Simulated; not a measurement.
# ZnSe: a two-dimensional strain map

This session takes ZnSe and sets out to map the energy over biaxial and axial strain.

Method: DFT PBEsol, scalar-relativistic, plane waves, PAW.

## 1. The system as given

The structure is hexagonal, space group P6_3mc (No. 186). Conventional cell: a = 3.980 Å, b = 3.980 Å, c = 6.530 Å, α = 90.00°, β = 90.00°, γ = 120.00°. Zn (site symmetry 3m) has 4 Se at 2.42 to 2.51 Å as nearest neighbours. Se (site symmetry 3m) is surrounded by 4 Zn at 2.42 to 2.51 Å.

Coordinates:

```xyz
4
Lattice="3.9800 0.0000 0.0000 -1.9900 3.4468 0.0000 0.0000 0.0000 6.5300" Properties=species:S:1:pos:R:3 pbc="T T T"
Zn    0.0000    2.2979    0.0000
Zn    1.9900    1.1489    3.2650
Se    0.0000    2.2979    2.5141
Se    1.9900    1.1489    5.7791
```

The cell is taken as given, not relaxed at this level.

## 2. Zero of the scan

Contents of input.yaml:

```yaml
crystal:
  lattice:
    - [3.9799995206, 0.0, 0.0]
    - [-1.9899997603, 3.4467806919, 0.0]
    - [0.0, 0.0, 6.53]
  atoms:
    - { symbol: Zn, position: [0.3333333333, 0.6666666667, 0.0] }
    - { symbol: Zn, position: [0.6666666667, 0.3333333333, 0.5] }
    - { symbol: Se, position: [0.3333333333, 0.6666666667, 0.385] }
    - { symbol: Se, position: [0.6666666667, 0.3333333333, 0.885] }
basis:
  ecutwfc: 420
kpoints:
  mp_grid: { grid: [9, 9, 4] }
hamiltonian:
  xc: pbesol
scf:
  occupations: { method: gaussian, width: 0.05 }
output:
  forces: true
  stress: true
  eigenvalues: true
```

The program printed, cut to the lines that bear on the results:

```text
Warning: RAYON_NUM_THREADS=1 ignored (pool sized by the plan → 1); use --threads N
[...]
Pseudopotentials: kind: paw
Pseudopotential: Zn, paw, valence charge 12, recommended cutoff 420 eV (normal), Zn.paw
Pseudopotential: Se, paw, valence charge 16, recommended cutoff 420 eV (normal), Se.paw
Functional definition: PBEsol
[...]
Crystal: 4 atoms, lattice volume = 89.580 Å³
Basis set: ecut = 420 eV, 1761 PW (Γ), exchange–correlation on 54×54×90 points (8 copies of the dense FFT grid, shifted against one another)
Bands: 34, of which v1, the nominal top of the filled ones, is band 28 counted from 1 (27 counted from 0)
Symmetry: 12 space group operations
Space group: P63mc (ITA 186), of the structure as read, at distance tolerance 4.5e-5 Å
k-points: 36 of 324 (time reversal used)
[...]
SCF iter   1: F=—  HF=-17412.872621 eV  |F-HF|=—  |Δ(HF+E_count)|=         —  Δρ=3.81e-3  dr2=1.19e-2  ethr=1.77e-3  ⟨swp⟩=5.9  Hψ=5235  notcnv=0
[...]
SCF iter   7: F=-17412.868105 eV  HF=-17412.868105 eV  |F-HF|=5.90e-8  |Δ(HF+E_count)|=   1.36e-6  Δρ=9.55e-6  dr2=7.47e-8  ethr=1.79e-10  ⟨swp⟩=7.4  Hψ=5627  notcnv=0
[...]
SCF converged after 7 iterations
Free energy (F): -17412.868105 eV
[...]
E sigma→0 (E₀):  -17412.868105 eV
Fermi energy:    7.539203 eV
[...]
--- Forces (eV/Å), atoms counted from 1 ---
  atom   1  Zn     0.00000000    -0.00000000     0.33963287
  atom   2  Zn    -0.00000000     0.00000000     0.33963287
  atom   3  Se    -0.00000000    -0.00000000    -0.33962331
  atom   4  Se     0.00000000     0.00000000    -0.33962331
[...]
--- Stress (GPa, compression-positive) ---
        0.754874       0.000000      -0.000000
        0.000000       0.754874      -0.000000
       -0.000000      -0.000000      -1.253969
  P = ⅓ Tr σ = 0.0853 GPa (0.853 kbar)
--- Band table (eV; the first three rows and the last of 36) ---
[...]
```

Run time: 9 s. Hardware: 1 thread of an Arm CPU, shared host; peak memory 0.34 GiB.

The reference gives a free energy of -17412.8681 eV, pressure 0.09 GPa, largest force 0.340 eV/Å and gap on the mesh 1.31 eV.

## 3. The scan: a two-dimensional strain map

The cell is strained by p along both x and y and by q along z, with fractional coordinates fixed.

## 4. Point p = -0.030, q = -0.030

Changes to input.yaml since step 2:

```diff
@@ -2,5 +2,5 @@
   lattice:
-    - [3.9799995206, 0.0, 0.0]
-    - [-1.9899997603, 3.4467806919, 0.0]
-    - [0.0, 0.0, 6.53]
+    - [3.860599535, 0.0, 0.0]
+    - [-1.9302997675, 3.3433772711, 0.0]
+    - [0.0, 0.0, 6.3341]
   atoms:
```

The program printed, cut to the lines that bear on the results:

```text
Warning: RAYON_NUM_THREADS=1 ignored (pool sized by the plan → 1); use --threads N
[...]
Pseudopotentials: kind: paw
Pseudopotential: Zn, paw, valence charge 12, recommended cutoff 420 eV (normal), Zn.paw
Pseudopotential: Se, paw, valence charge 16, recommended cutoff 420 eV (normal), Se.paw
Functional definition: PBEsol
[...]
Crystal: 4 atoms, lattice volume = 81.757 Å³
Basis set: ecut = 420 eV, 1617 PW (Γ), exchange–correlation on 54×54×90 points (8 copies of the dense FFT grid, shifted against one another)
Bands: 34, of which v1, the nominal top of the filled ones, is band 28 counted from 1 (27 counted from 0)
Symmetry: 12 space group operations
Space group: P63mc (ITA 186), of the structure as read, at distance tolerance 4.3e-5 Å
k-points: 36 of 324 (time reversal used)
[...]
SCF iter   1: F=—  HF=-17412.704656 eV  |F-HF|=—  |Δ(HF+E_count)|=         —  Δρ=4.10e-3  dr2=1.09e-2  ethr=1.77e-3  ⟨swp⟩=6.1  Hψ=5298  notcnv=0
[...]
SCF iter   7: F=-17412.700134 eV  HF=-17412.700134 eV  |F-HF|=1.16e-8  |Δ(HF+E_count)|=   6.77e-7  Δρ=1.04e-5  dr2=7.70e-8  ethr=1.79e-10  ⟨swp⟩=7.8  Hψ=5700  notcnv=0
[...]
SCF converged after 7 iterations
Free energy (F): -17412.700134 eV
[...]
E sigma→0 (E₀):  -17412.700134 eV
Fermi energy:    9.067136 eV
[...]
--- Forces (eV/Å), atoms counted from 1 ---
  atom   1  Zn    -0.00000000    -0.00000000     0.46953142
  atom   2  Zn    -0.00000000     0.00000000     0.46953142
  atom   3  Se     0.00000000    -0.00000000    -0.46952589
  atom   4  Se     0.00000000     0.00000000    -0.46952589
[...]
--- Stress (GPa, compression-positive) ---
        8.569373      -0.000000      -0.000000
       -0.000000       8.569373       0.000000
       -0.000000       0.000000       5.017056
  P = ⅓ Tr σ = 7.3853 GPa (73.853 kbar)
--- Band table (eV; the first three rows and the last of 36) ---
[...]
```

It took 8.7 s on 1 thread of an Arm CPU, shared host; peak memory 0.34 GiB.

## 5. Point p = -0.030, q = 0.000

Changes to input.yaml since step 4:

```diff
@@ -4,3 +4,3 @@
     - [-1.9302997675, 3.3433772711, 0.0]
-    - [0.0, 0.0, 6.3341]
+    - [0.0, 0.0, 6.53]
   atoms:
```

The program printed, cut to the lines that bear on the results:

```text
Warning: RAYON_NUM_THREADS=1 ignored (pool sized by the plan → 1); use --threads N
[...]
Pseudopotentials: kind: paw
Pseudopotential: Zn, paw, valence charge 12, recommended cutoff 420 eV (normal), Zn.paw
Pseudopotential: Se, paw, valence charge 16, recommended cutoff 420 eV (normal), Se.paw
Functional definition: PBEsol
[...]
Crystal: 4 atoms, lattice volume = 84.286 Å³
Basis set: ecut = 420 eV, 1653 PW (Γ), exchange–correlation on 54×54×90 points (8 copies of the dense FFT grid, shifted against one another)
Bands: 34, of which v1, the nominal top of the filled ones, is band 28 counted from 1 (27 counted from 0)
Symmetry: 12 space group operations
Space group: P63mc (ITA 186), of the structure as read, at distance tolerance 4.4e-5 Å
k-points: 36 of 324 (time reversal used)
[...]
SCF iter   1: F=—  HF=-17412.745174 eV  |F-HF|=—  |Δ(HF+E_count)|=         —  Δρ=3.98e-3  dr2=1.12e-2  ethr=1.77e-3  ⟨swp⟩=6.1  Hψ=5279  notcnv=0
[...]
SCF iter   7: F=-17412.740645 eV  HF=-17412.740645 eV  |F-HF|=5.96e-8  |Δ(HF+E_count)|=   8.35e-7  Δρ=8.35e-6  dr2=5.57e-8  ethr=1.79e-10  ⟨swp⟩=6.4  Hψ=5199  notcnv=0
[...]
SCF converged after 7 iterations
Free energy (F): -17412.740645 eV
[...]
E sigma→0 (E₀):  -17412.740645 eV
Fermi energy:    8.543754 eV
[...]
--- Forces (eV/Å), atoms counted from 1 ---
  atom   1  Zn     0.00000000    -0.00000000     0.61571750
  atom   2  Zn    -0.00000000     0.00000000     0.61571750
  atom   3  Se     0.00000000    -0.00000000    -0.61571229
  atom   4  Se     0.00000000     0.00000000    -0.61571229
[...]
--- Stress (GPa, compression-positive) ---
        7.384604       0.000000      -0.000000
       -0.000000       7.384604       0.000000
       -0.000000       0.000000       0.372251
  P = ⅓ Tr σ = 5.0472 GPa (50.472 kbar)
--- Band table (eV; the first three rows and the last of 36) ---
[...]
```

Run time: 8.6 s. Hardware: 1 thread of an Arm CPU, shared host; peak memory 0.34 GiB.

## 6. p = -0.030, q = 0.030

Changes to input.yaml since step 5:

```diff
@@ -4,3 +4,3 @@
     - [-1.9302997675, 3.3433772711, 0.0]
-    - [0.0, 0.0, 6.53]
+    - [0.0, 0.0, 6.7259]
   atoms:
```

The program printed, cut to the lines that bear on the results:

```text
Warning: RAYON_NUM_THREADS=1 ignored (pool sized by the plan → 1); use --threads N
[...]
Pseudopotentials: kind: paw
Pseudopotential: Zn, paw, valence charge 12, recommended cutoff 420 eV (normal), Zn.paw
Pseudopotential: Se, paw, valence charge 16, recommended cutoff 420 eV (normal), Se.paw
Functional definition: PBEsol
[...]
Crystal: 4 atoms, lattice volume = 86.814 Å³
Basis set: ecut = 420 eV, 1703 PW (Γ), exchange–correlation on 54×54×90 points (8 copies of the dense FFT grid, shifted against one another)
Bands: 34, of which v1, the nominal top of the filled ones, is band 28 counted from 1 (27 counted from 0)
Symmetry: 12 space group operations
Space group: P63mc (ITA 186), of the structure as read, at distance tolerance 4.4e-5 Å
k-points: 36 of 324 (time reversal used)
[...]
SCF iter   1: F=—  HF=-17412.723384 eV  |F-HF|=—  |Δ(HF+E_count)|=         —  Δρ=3.86e-3  dr2=1.16e-2  ethr=1.77e-3  ⟨swp⟩=6.1  Hψ=5333  notcnv=0
[...]
SCF iter   7: F=-17412.718835 eV  HF=-17412.718835 eV  |F-HF|=4.24e-8  |Δ(HF+E_count)|=   9.37e-7  Δρ=8.48e-6  dr2=5.50e-8  ethr=1.79e-10  ⟨swp⟩=7.6  Hψ=5549  notcnv=0
[...]
SCF converged after 7 iterations
Free energy (F): -17412.718835 eV
[...]
E sigma→0 (E₀):  -17412.718835 eV
Fermi energy:    8.058748 eV
[...]
--- Forces (eV/Å), atoms counted from 1 ---
  atom   1  Zn    -0.00000000    -0.00000000     0.65924709
  atom   2  Zn     0.00000000     0.00000000     0.65924709
  atom   3  Se    -0.00000000    -0.00000000    -0.65924526
  atom   4  Se     0.00000000     0.00000000    -0.65924526
[...]
--- Stress (GPa, compression-positive) ---
        6.327854       0.000000       0.000000
        0.000000       6.327854      -0.000000
        0.000000      -0.000000      -2.941614
  P = ⅓ Tr σ = 3.2380 GPa (32.380 kbar)
--- Band table (eV; the first three rows and the last of 36) ---
[...]
```

Run time: 8.8 s. Hardware: 1 thread of an Arm CPU, shared host; peak memory 0.34 GiB.

## 7. At p = 0.000, q = -0.030

Changes to input.yaml since step 6:

```diff
@@ -2,5 +2,5 @@
   lattice:
-    - [3.860599535, 0.0, 0.0]
-    - [-1.9302997675, 3.3433772711, 0.0]
-    - [0.0, 0.0, 6.7259]
+    - [3.9799995206, 0.0, 0.0]
+    - [-1.9899997603, 3.4467806919, 0.0]
+    - [0.0, 0.0, 6.3341]
   atoms:
```

The program printed, cut to the lines that bear on the results:

```text
[...]
SCF converged after 7 iterations
Free energy (F): -17412.855549 eV
[...]
E sigma→0 (E₀):  -17412.855549 eV
Fermi energy:    8.067589 eV
[...]
--- Forces (eV/Å), atoms counted from 1 ---
  atom   1  Zn     0.00000000    -0.00000000     0.18055815
  atom   2  Zn    -0.00000000     0.00000000     0.18055815
  atom   3  Se     0.00000000    -0.00000000    -0.18054648
  atom   4  Se    -0.00000000     0.00000000    -0.18054648
[...]
--- Stress (GPa, compression-positive) ---
        1.576910       0.000000       0.000000
       -0.000000       1.576910       0.000000
       -0.000000       0.000000       2.985774
  P = ⅓ Tr σ = 2.0465 GPa (20.465 kbar)
--- Band table (eV; the first three rows and the last of 36) ---
[...]
```

Wall time 8.8 s (1 thread of an Arm CPU, shared host); peak memory 0.34 GiB.

## 8. Point p = 0.000, q = 0.030

Changes to input.yaml since step 7:

```diff
@@ -4,3 +4,3 @@
     - [-1.9899997603, 3.4467806919, 0.0]
-    - [0.0, 0.0, 6.3341]
+    - [0.0, 0.0, 6.7259]
   atoms:
```

The program printed, cut to the lines that bear on the results:

```text
[...]
SCF converged after 7 iterations
Free energy (F): -17412.820339 eV
[...]
E sigma→0 (E₀):  -17412.820339 eV
Fermi energy:    7.074871 eV
[...]
--- Forces (eV/Å), atoms counted from 1 ---
  atom   1  Zn    -0.00000000    -0.00000000     0.39541448
  atom   2  Zn     0.00000000     0.00000000     0.39541448
  atom   3  Se     0.00000000    -0.00000000    -0.39540864
  atom   4  Se    -0.00000000     0.00000000    -0.39540864
[...]
--- Stress (GPa, compression-positive) ---
        0.039206      -0.000000       0.000000
        0.000000       0.039206      -0.000000
        0.000000      -0.000000      -4.263780
  P = ⅓ Tr σ = -1.3951 GPa (-13.951 kbar)
--- Band table (eV; the first three rows and the last of 36) ---
[...]
```

Wall time 9.3 s (1 thread of an Arm CPU, shared host); peak memory 0.34 GiB.

(Part 1 of 2 ends here.)
